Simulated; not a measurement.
Clean, relaxed (111) surface of BaTiO₃, space group Amm2 (No. 38) (top face towards +c; atoms held fixed, by place in the list: 1, 2, 3, 4, 5, 6, 7, 8):

```
CELL_PARAMETERS angstrom
4.10582 0.00000 0.00000
-0.03584 5.71283 0.00000
0.00000 0.00000 24.12037
ATOMIC_POSITIONS crystal
O 0.01944 0.01296 0.35240
Ba 0.98413 0.52248 0.35458
Ti 0.46786 0.03086 0.35650
O 0.50061 0.26254 0.40959
O 0.50644 0.76817 0.41088
O 0.01522 0.52946 0.47076
Ba 0.97991 0.03898 0.47294
Ti 0.46364 0.54735 0.47486
O 0.49450 0.78585 0.52210
O 0.50076 0.28644 0.51990
O 0.99742 0.06179 0.58149
Ba 0.98748 0.56855 0.61589
Ti 0.48107 0.07176 0.59355
O 0.48939 0.30985 0.64005
O 0.49202 0.82835 0.64044
```

Computed with an electronic-structure code, DFT PBE, scalar-relativistic, plane waves, PAW. Settings: cutoff 420 eV, Γ-centred mesh 7×5×1 on the computed 15-atom cell, Gaussian smearing of 0.05 eV; no spin polarisation. The cell repeats along c with a dipole correction in the vacuum.

With the adsorbate the run is spin-polarised, so any moments that the slab's own atoms take up count into E_ads.

H (atom) is put at the top (O) at (0.49, 0.83) site, one adsorbate per 23.5 Å², and relaxed. E_ads counts from the clean slab and the free adsorbate (spin-polarised where it has unpaired electrons); negative means bound. Heights count from the highest slab atom after relaxation. Bonded neighbours lie within 1.25 times the sum of covalent radii (1.35 for H) and, on that scale, within 12 % of the closest. With the adsorbate the cell is lengthened along c to keep the vacuum.

Q: How strongly does it bind, and where does its anchoring atom end?

A: -5.16 eV; at (0.50, 0.91), 1 bonded neighbour (O).

Q: How high does its anchoring atom sit over the highest slab atom, and what is the shortest contact with the surface?

A: 0.86 Å; H–O 0.97 Å.

Q: The clean slab's gap is none (metal or semimetal). What is it with the adsorbate?

A: 0.28 eV.

Q: What spin moment does the cell carry?

A: 1.00 μB.

Each end is the local minimum or symmetric point that its start leads to. This ideal cut is polar: the work functions of its two faces differ by 3.7 eV. Real polar faces reconstruct or get covered, and then bind electron donors or acceptors far more weakly. The slab is only 7.1 Å thick, so the energies aren't converged with thickness.

For at least one of the starts the bottom face's work function also shifts by over 0.1 eV: the slab is too thin to screen the adsorbate, so the work functions aren't converged with thickness.

Spin polarisation was left out for BaTiO3 (a zero moment there is imposed), and a magnetic state may lie lower.

Cost: 2 runs of about 97 core-minutes in all, on Arm Neoverse V2 (shared hosts).